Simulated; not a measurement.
**SCF settings study, CaO**

System: CaO, an experimental structure (space group Fm-3m); the cell holds 2 atoms. Source: COD entry 9006723, which need not be the ambient phase.

```
Ca O
1.0
     0.00000    2.45700    2.45700
     2.45700    0.00000    2.45700
     2.45700    2.45700    0.00000
Ca O
1 1
Cartesian
  0.0000 0.0000 0.0000
  2.4570 2.4570 2.4570
```

Site labels below count the atoms in this order, from 1.

Level of theory: DFT, PBE, PAW, plane waves, scalar-relativistic.

```yaml
Plane-wave_cutoff: 420 eV
k-point_mesh: 8×8×8 (Γ-centred)
Occupations: Fermi–Dirac smearing, 0.05 eV
Valence_electrons: 16
Spin: off
```

The starting density is a sum of atomic densities corrected by a trained network, so it is already close to self-consistency.

Gaps of semilocal functionals run low against measured ones.

The run was started with:
```sh
dft run input.yaml --threads 2 --pin off --max-ram 5120MiB --backend cpu --events-out ev --progress --plain --runs-dir out
```

Machine: 2 threads of Intel(R) Xeon(R) 6975P-C (Granite Rapids), on a shared host.

One run per row. The search for lower states is off throughout, and rows that name a mixer don't switch to direct minimisation unless they say so. “A, then B” is a new run with the settings A changed by B. Counts include iterations that the program adds to test a close or to solve more bands, and some failed runs stop two short of their limit.

```tsv
settings	iteration limit	outcome	wall time (s)	result against the default run
default SCF settings	default	converged in 6 iterations	0.38	reference
linear mixing, β 1.0, Kerker	100	not converged after 100 iterations	2.5	cycles
linear mixing, β 1.0, Kerker, then a switch to direct minimisation allowed after 20 iterations, with a limit of 100	100	converged in 27 iterations	1.3	the same free energy
linear mixing, β 1.0, Kerker, then preconditioner removed	100	not converged after 100 iterations	8.5	cycles
linear mixing, β 1.0, Kerker, then mixing history raised to 8	100	converged in 7 iterations	0.29	the same free energy
linear mixing, β 1.0, Kerker, then β lowered to 0.25	100	converged in 14 iterations	0.36	the same free energy
cutoff 250 eV	100	converged in 6 iterations	0.23	free energy shifted by +983 meV/atom, so these numbers say nothing of the material, pressure -2.6 GPa against -4.8
fixed occupations	100	converged in 7 iterations	0.27	free energy unchanged, zero-width estimate unchanged
Broyden, β 0.7, preconditioner Kerker	100	converged in 7 iterations	0.29	the same free energy
density-residual threshold 1e-2 eV	default	converged in 6 iterations	0.28	the same free energy, the program's other tests kept it going past the loose threshold
direct minimisation	150	converged in 4 iterations	0.44	the same free energy
mesh with a zero	default	input refused	0.04	invalid value for `kpoints.mp_grid.grid`: each dimension must be in 1..=255
Fermi–Dirac width 0.01 eV, no switch to direct minimisation	100	converged in 6 iterations	0.32	free energy unchanged, zero-width estimate unchanged
Anderson, β 0.8, history 8, no preconditioner	100	converged in 7 iterations	0.38	the same free energy
```

With the default settings (MSR1 mixing, preconditioner none) the run converges, with a gap of 3.66 eV on the k-mesh. At the default threshold and band count the same state takes 4 iterations at best (“direct minimisation”) and 27 at worst (“linear mixing, β 1.0, Kerker, then a switch to direct minimisation allowed after 20 iterations, with a limit of 100”). 3 of 14 runs gave no result.
